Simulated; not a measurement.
Input and command of a calculation (plane waves; scalar-relativistic PAW potentials unless the input names others):

```yaml
crystal:
  lattice:
    - [2.3885, -2.3885, 0.0]
    - [2.3885, 0.0, -2.3885]
    - [8.2411016151, 8.2411016151, 8.2411016151]
  atoms:
    - { symbol: B, position: [0.6666666667, 0.6666666667, 0.0724762612] }
    - { symbol: B, position: [0.0, 0.0, 0.4589132711] }
    - { symbol: B, position: [0.3333333333, 0.3333333333, 0.2656947662] }
    - { symbol: As, position: [0.6666666667, 0.6666666667, 0.5072178974] }
    - { symbol: As, position: [1.0, 1.0, 0.3139993924] }
    - { symbol: As, position: [0.3333333333, 0.3333333333, 0.1207808875] }
basis:
  ecutwfc: 420
kpoints:
  mp_grid: { grid: [9, 9, 4] }
hamiltonian:
  xc: pbe
scf:
  occupations: { method: gaussian, width: 0.001 }
output:
  forces: true
  eigenvalues: true
  stress: true
```

```bash
dft run input.yaml --threads 2 --pin off --max-ram 5120MiB --backend cpu --events-out ev --progress --plain --runs-dir out
```

Abridged log:
```
Pseudopotentials: kind: paw
Pseudopotential: B, paw, valence charge 3, recommended cutoff 420 eV (normal)
Pseudopotential: As, paw, valence charge 15, recommended cutoff 420 eV (normal)
Functional definition: PBE
Crystal: 6 atoms, lattice volume = 141.045 Å³
Basis set: ecut = 420 eV, 2783 PW (Γ), exchange–correlation on 48×48×192 points (8 copies of the dense FFT grid, shifted against one another)
Bands: 33, of which v1, the nominal top of the filled ones, is band 27 counted from 1 (26 counted from 0)
Symmetry: 6 space group operations
Space group: P3m1 (ITA 156), of the structure as read, at distance tolerance 5.2e-5 Å
k-points: 43 of 324 (time reversal used)
Initial density: superposition of atomic densities (neutral atoms: chi_scale 0, normalization atom), corrected by the library's trained network
Initial wavefunctions: pseudopotential atomic-orbital guess
Functional: x = pbe(κ = 0.804, μ = 0.21951497), c = pbe(β = 0.06672455)
SCF iter   1: F=—  HF=-15033.891825 eV  |F-HF|=—  |Δ(HF+E_count)|=         —  Δρ=1.25e-2  dr2=2.98e0  ethr=1.77e-3  ⟨swp⟩=6.9  Hψ=6032  notcnv=0
SCF iter   2: F=—  HF=-15035.303525 eV  |F-HF|=—  |Δ(HF+E_count)|=    1.41e0  Δρ=4.37e-2  dr2=3.52e1  ethr=1.77e-3  ⟨swp⟩=3.0  Hψ=2173  notcnv=0  defer=69  recentre
SCF iter   3: F=—  HF=-15033.773893 eV  |F-HF|=—  |Δ(HF+E_count)|=    1.53e0  Δρ=7.13e-3  dr2=1.00e0  ethr=1.77e-3  ⟨swp⟩=3.0  Hψ=2094  notcnv=0  defer=44
SCF iter   4: F=—  HF=-15033.757182 eV  |F-HF|=—  |Δ(HF+E_count)|=   1.67e-2  Δρ=6.28e-3  dr2=6.71e-1  ethr=1.77e-3  ⟨swp⟩=1.3  Hψ=1705  notcnv=0  defer=29
automatic band count: iteration 4 solves 32 bands in place of 33: the levels show a gap, and the empty bands left out lie too high to hold charge; the band table lists the bands solved (type scf.n_extra_bands for more)
SCF iter   5: F=—  HF=-15033.742328 eV  |F-HF|=—  |Δ(HF+E_count)|=   1.49e-2  Δρ=2.01e-3  dr2=6.40e-2  ethr=1.24e-3  ⟨swp⟩=7.1  Hψ=4301  notcnv=0
automatic band count: iteration 5 solves 33 bands in place of 32: the levels no longer show a gap clear of their residuals, so the SCF keeps every band
SCF iter   6: F=—  HF=-15033.740425 eV  |F-HF|=—  |Δ(HF+E_count)|=   1.90e-3  Δρ=6.37e-4  dr2=2.80e-3  ethr=1.18e-4  ⟨swp⟩=1.5  Hψ=1790  notcnv=0  defer=61
SCF iter   7: F=—  HF=-15033.740595 eV  |F-HF|=—  |Δ(HF+E_count)|=   1.70e-4  Δρ=9.12e-4  dr2=9.59e-3  ethr=5.19e-6  ⟨swp⟩=2.0  Hψ=1585  notcnv=0  defer=64
SCF iter   8: F=—  HF=-15033.740334 eV  |F-HF|=—  |Δ(HF+E_count)|=   2.61e-4  Δρ=4.87e-4  dr2=1.68e-3  ethr=5.19e-6  ⟨swp⟩=2.1  Hψ=1502  notcnv=0  defer=64
   ...
SCF iter  19: F=—  HF=-15033.740219 eV  |F-HF|=—  |Δ(HF+E_count)|=   1.40e-6  Δρ=3.37e-5  dr2=3.29e-6  ethr=1.31e-8  ⟨swp⟩=2.0  Hψ=1852  notcnv=0  defer=64
SCF iter  20: F=—  HF=-15033.740219 eV  |F-HF|=—  |Δ(HF+E_count)|=   2.04e-9  Δρ=2.92e-5  dr2=2.42e-6  ethr=6.08e-9  ⟨swp⟩=2.5  Hψ=2109  notcnv=0  defer=64
SCF iter  21: F=—  HF=-15033.740220 eV  |F-HF|=—  |Δ(HF+E_count)|=   6.82e-7  Δρ=2.58e-5  dr2=2.00e-6  ethr=4.49e-9  ⟨swp⟩=2.0  Hψ=1584  notcnv=0  defer=64
SCF iter  22: F=—  HF=-15033.740220 eV  |F-HF|=—  |Δ(HF+E_count)|=   1.33e-7  Δρ=1.99e-5  dr2=1.75e-6  ethr=3.70e-9  ⟨swp⟩=2.2  Hψ=1967  notcnv=0  defer=64
SCF iter  23: F=—  HF=-15033.740220 eV  |F-HF|=—  |Δ(HF+E_count)|=   1.96e-7  Δρ=1.32e-5  dr2=8.84e-7  ethr=3.25e-9  ⟨swp⟩=1.9  Hψ=1521  notcnv=0  defer=64
SCF iter  24: F=—  HF=-15033.740220 eV  |F-HF|=—  |Δ(HF+E_count)|=   1.21e-7  Δρ=8.39e-6  dr2=3.38e-7  ethr=1.64e-9  ⟨swp⟩=1.7  Hψ=1557  notcnv=0  defer=64
SCF iter  25: F=—  HF=-15033.740220 eV  |F-HF|=—  |Δ(HF+E_count)|=   2.96e-9  Δρ=4.77e-6  dr2=1.08e-7  ethr=6.26e-10  ⟨swp⟩=2.2  Hψ=1883  notcnv=0  defer=64
SCF iter  26: F=-15033.740220 eV  HF=-15033.740220 eV  |F-HF|=1.64e-8  |Δ(HF+E_count)|=   3.92e-8  Δρ=2.59e-6  dr2=1.43e-8  ethr=1.85e-10  ⟨swp⟩=10.0  Hψ=5625  notcnv=0
SCF 1 converged in 26 iterations: F = -15033.740220 eV  dr2 = 1.43e-8
SCF converged after 26 iterations
Free energy (F): -15033.740220 eV
Harris-Foulkes:  -15033.740220 eV  (|F-HF|=1.64e-8)
Internal energy: -15033.740184 eV  (E = F + TS)
E sigma→0 (E₀):  -15033.740202 eV
Entropy (-TS):   -0.000036 eV (-0.006 meV/atom)
Fermi energy:    4.194595 eV
--- Forces (eV/Å), atoms counted from 1 ---
  atom   1  B      0.92761908     0.92761908     0.92761908
  atom   2  B      0.30209001     0.30209001     0.30209001
  atom   3  B      0.40683351     0.40683351     0.40683351
  atom   4  As     0.00647760     0.00647760     0.00647760
  atom   5  As    -0.25442684    -0.25442684    -0.25442684
  atom   6  As    -1.38863038    -1.38863038    -1.38863038
--- Stress (GPa, compression-positive) ---
        0.598456       0.670478       0.670478
        0.670478       0.598456       0.670478
        0.670478       0.670478       0.598456
  P = ⅓ Tr σ = 0.5985 GPa (5.985 kbar)
```

Apart from outputs and empty bands, the input differs from a reference run on usual settings in scf.occupations.width: 0.05 → 0.001. The reference, at the same geometry (not necessarily relaxed), gave pressure 0.60 GPa, largest force 2.408 eV/Å, no gap on the mesh. This run converged in 26 SCF iterations (reference: 10) with an energy at zero smearing 0.13 meV/atom above the reference's, pressure 0.60 GPa, largest force 2.405 eV/Å, no gap on the mesh. Its k mesh, for so narrow a smearing in a metal, is looser than usual, yet energy, pressure and forces hardly moved.

The run took 12 s on 2 threads of Intel(R) Xeon(R) Platinum 8488C (Sapphire Rapids), with other jobs on the host, peak memory 0.51 GiB.